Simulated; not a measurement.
# Polymorphs of TiMo

The calculation used DFT PBE, scalar-relativistic, plane waves, PAW. Settings: cutoff 420 eV, Γ-centred meshes spaced at most about 0.3 Å⁻¹, and about 0.25 Å⁻¹ or finer for metals (2π included), Gaussian smearing. No spin polarisation.

Energies over the elements count from the elements' standard structures at the same level, with no fitted energy shifts.

All energies are static (0 K, no zero-point motion). Only the structures computed here compete, so a lower one can exist.

Invented guesses and database cells were relaxed alike, and ends that match in structure were merged. ΔE counts from the first row. Coordination counts all near atoms (those within 1.25 times the shortest distance at each site; a plus sign parts nearer from farther groups; a slash parts the counts of unlike sites). The ends were matched against large subsets of the Crystallography Open Database and the Materials Project, so a missing match doesn't prove that a structure is unreported.

```csv
#,reached from,type and space group,atoms,Å³/atom,coordination,ΔE (meV/atom),gap on mesh (eV),in databases,checks
1,a Materials Project cell,Cmmm (No. 65),2,16.0,"Ti 8+6, Mo 8+6",0,0.00,Materials Project,no imaginary mode at Γ (other wave vectors untested)
2,random cell,"caesium chloride, Pm-3m (No. 221)",2,15.9,"Ti 8+6, Mo 8+6",48,0.00,no match,no imaginary mode at Γ (other wave vectors untested)
3,TmNi type (Pnma),Pnma (No. 62),8,16.2,"Ti 12, Mo 12",152,0.00,no match,-
4,LiPd type (P-6m2),P-6m2 (No. 187),2,16.4,"Ti 12, Mo 12",299,0.00,no match,-
5,tungsten carbide type (P-6m2),P-6m2 (No. 187),2,16.5,"Ti 6+6, Mo 6+6",311,0.00,no match,-
6,CoSn type (P6/mmm),"CoSn, P6/mmm (No. 191)",6,18.2,"Ti 10, Mo 6/6+3",841,0.00,no match,-
7,LuS type (Fm-3m),"rock salt, Fm-3m (No. 225)",2,17.5,"Ti 6, Mo 6",910,0.00,no match,-
8,random cell,P4/mmm (No. 123),2,17.6,"Ti 6, Mo 6",927,0.00,no match,-
9,hexagonal BN type (P6_3/mmc),P6_3/mmc (No. 194),4,21.3,"Ti 5, Mo 5",1558,0.00,no match,-
10,zinc blende type (F-43m),"zinc blende, F-43m (No. 216)",2,22.3,"Ti 4, Mo 4",2413,0.00,no match,-
```

The lowest: Space group Cmmm (No. 65), orthorhombic, a = 3.184 Å, b = 4.663 Å, c = 4.299 Å. Ti has 4 Mo at 2.67 Å, 4 Ti at 2.82 Å, 4 Mo at 3.17 Å and 2 Ti at 3.18 Å; Mo has 4 Ti at 2.67 Å, 4 Mo at 2.82 Å, 4 Ti at 3.17 Å and 2 Mo at 3.18 Å. Its energy over the elements is −0.08 eV/atom. A negative formation energy is needed for stability but isn't enough: competing phases decide. Materials Project cells can be hypothetical, and an observed structure of this formula, if there is one, may be missing.

```xyz
2
Lattice="1.5920 -2.3315 0.0000 1.5920 2.3315 0.0000 0.0000 0.0000 4.2990" Properties=species:S:1:pos:R:3 pbc="T T T"
Ti    1.5920    0.0000    2.1495
Mo    0.0000    0.0000    0.0000
```

The second: Space group Pm-3m (No. 221), cubic, a = 3.165 Å. Around Ti lie 8 Mo at 2.74 Å and 6 Ti at 3.16 Å; Mo has 8 Ti at 2.74 Å and 6 Mo at 3.16 Å. Counting all near atoms, the first and the second both have Ti 8+6, Mo 8+6. Shaken at random and relaxed again, row 1 came back. Shaken at random and relaxed again, row 2 came back. Cells without such a test can be saddle points. Some structure types and database cells were kept out of the candidates from the start, so a known form may be missing.
